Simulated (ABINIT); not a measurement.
The system is YN.

```
Y N
1.0
     0.00000    2.64799    2.64799
     2.64799    0.00000    2.64799
     2.64799    2.64799    0.00000
Y N
1 1
Direct
  0.00000 0.00000 0.00000
  0.25000 0.25000 0.25000
```

The cell comes from a database or a generator and needn't be the stable form of this composition.

Base run:

```yaml
Program: ABINIT 10.8.3 (patched build)
Functional: PBE
Potentials_or_basis: JTH PAW PBE v2.0
Cutoff: 844 eV
k_mesh: 9 × 9 × 9
Occupations: fermi-dirac, width 0.05 eV
Spin: no spin polarisation
```

Its results: band gap on the k mesh 2.10 eV, indirect (least direct gap 2.32 eV); pressure -1.2 GPa.

**Question.** The run is repeated on the same cell with these changes: functional from PBE to LDA. What comes out?

**Answer.** Band gap on the k mesh 2.02 eV, indirect (least direct gap 2.22 eV); pressure -7.1 GPa.

LDA binds more tightly than PBE, so the same cell stands under less pressure.

Caveats: an odd mesh through Γ misses points on the zone boundary, where band edges often lie; the PAW data sets were made with another functional, which shifts forces and pressure a little (some runs).

Wall time of the runs with 2 atoms in the input: LDA single point, 26 s; PBE single point, 32 s. They ran on one thread of Arm Neoverse V2. Launch command: `abinit run.abi > log 2>&1`. This isn't a like-for-like benchmark. The hosts were shared, so the times are rough.
